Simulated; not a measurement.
A 4-atom cell of BaO from a materials database: a single-point calculation in a PAW code (LDA). The cell was relaxed beforehand with r2SCAN.

```yaml
crystal:
  lattice:
    - [3.7867567961, 0.0, 0.0]
    - [-1.893378398, 3.2794275834, 0.0]
    - [0.0, 0.0, 6.6167311945]
  atoms:
    - { symbol: Ba, position: [0.3333333333, 0.6666666667, 0.25] }
    - { symbol: Ba, position: [0.6666666667, 0.3333333333, 0.75] }
    - { symbol: O, position: [0.0, 0.0, 0.5] }
    - { symbol: O, position: [0.0, 0.0, 0.0] }
kpoints:
  mp_grid: { grid: [12, 12, 4] }
  band_path:
    path:
      - [0.0, 0.0, 0.0]
      - [0.5, 0.0, 0.0]
      - [0.3333333333, 0.3333333333, 0.0]
      - [0.0, 0.0, 0.5]
      - [0.5, 0.0, 0.5]
      - [0.3333333333, 0.3333333333, 0.5]
      - [0.0, 0.5, 0.0]
    npoints: 1
hamiltonian:
  xc: lda
scf:
  occupations: { method: fixed }
  n_extra_bands: 5
output:
  forces: true
  stress: true
  eigenvalues: true
  write_density: true
  write_potential: true
  elf: true
  volumetric_format: npy
```

In the abridged output below, numbers in square brackets stand for lines, or ends of lines, that were taken out.
```
Pseudopotential: Ba, paw, valence charge 10, recommended cutoff 420 eV (normal)
Pseudopotential: O, paw, valence charge 6, recommended cutoff 420 eV (normal)
Functional definition: SPW92
Crystal: 4 atoms, lattice volume = 82.169 Å³
Basis set: ecut = 420 eV, 1607 PW (Γ)
Bands: 21, of which v1, the nominal top of the filled ones, is band 16 counted from 1 (15 counted from 0)
[1]
NSCF: frozen V_eff on 7 k-points
Free energy (F): -12675.154057 eV
[2]
--- Stress (GPa, compression-positive) ---
[3]
--- Band table (eV; the first three rows and the last of 57) ---
[4]
```

The rows of the band table are 0: (0, 0, 0) = Γ, 1: (0, 0, 1/4), 2: (0, 0, -1/2) = A, 56: (1/3, 1/3, -1/2) = H.

Task: Give the withheld lines. They hold the stress, the Fermi energy and the band table, the symmetry found.

Result:
```
[1]
Symmetry: 24 space group operations
Space group: P63/mmc (ITA 194)
[2]
Fermi energy:    8.591599 eV
[3]
       -4.667520       0.000000       0.000000
        0.000000      -4.667520       0.000000
        0.000000       0.000000      -5.255267
  P = ⅓ Tr σ = -4.8634 GPa (-48.634 kbar)
[4]
  k-point 0: bands = […, 6.4387, 7.6304, 7.6304, 7.6976, 7.6976, 8.5916, 11.6672, 12.3365, 12.7446, 13.8513, …]
  k-point 1: bands = […, 6.6770, 7.6252, 7.6252, 7.6723, 7.6723, 8.1421, 12.1271, 12.4286, 13.0247, 14.0985, …]
  k-point 2: bands = […, 7.3222, 7.3222, 7.6336, 7.6336, 7.6336, 7.6336, 12.5429, 12.5429, 14.1562, 14.1562, …]
  k-point 56: bands = […, 6.7068, 6.7068, 7.7579, 7.7579, 8.5656, 8.5656, 13.2107, 13.2107, 13.9648, 13.9648, …]
```
Only the leading digits can be foreseen; the rest is this run's record.

The LDA gap is indirect, 2.41 eV (Γ to M), below the direct gap of 2.43 eV at M. Edges are sought over the mesh and the listed points. At this geometry LDA finds -4.86 GPa, compression counted positive: its own equilibrium volume is smaller.

Command: `dft run input.yaml --threads 2 --pin off --max-ram 2211MiB --backend cpu --events-out ev --progress --plain --runs-dir out`. Wall time 3.1 s on 2 threads of Arm Neoverse V2, on a shared host, load about 0.2 per core; peak host memory 0.37 GiB.

Calculated for a static, non-magnetic cell.

The runs are scalar-relativistic, without spin-orbit coupling.
